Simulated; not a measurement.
VRu under strain

These are results of DFT PBE, scalar-relativistic, plane waves, PAW, not measurements. Settings: 420 eV cutoff, 14×14×14 k-mesh, Gaussian smearing of 0.10 eV, no spin polarisation.

Reference structure (relaxed):

```xyz
2
Lattice="3.0048 0.0000 0.0000 0.0000 3.0048 0.0000 0.0000 0.0000 3.0048" Properties=species:S:1:pos:R:3 pbc="T T T"
V     1.5024    1.5024    1.5024
Ru    0.0000    0.0000    0.0000
```

Deformation: c alone is stretched, the rest of the cell is held and the atoms relax, all within the symmetry that the strain leaves. Energies are extrapolated to zero smearing. Stress is positive in compression, on the Cartesian axes of the cell above.

Strains computed: -3.0, -2.0, -1.0, +1.0, +2.0, +3.0 %.

At which strain does the energy stand 12.9 meV/atom over the relaxed crystal with σxx = 6.95, σyy = 6.95, σzz = 10.86 GPa?

-3.0 %.

Time and hardware: 7 of the runs behind this (PBE single point; inputs of 2 atoms) took 3.2 to 9.9 s of wall time each (median 7.4 s), on one thread (processor not recorded). The program was a development build.
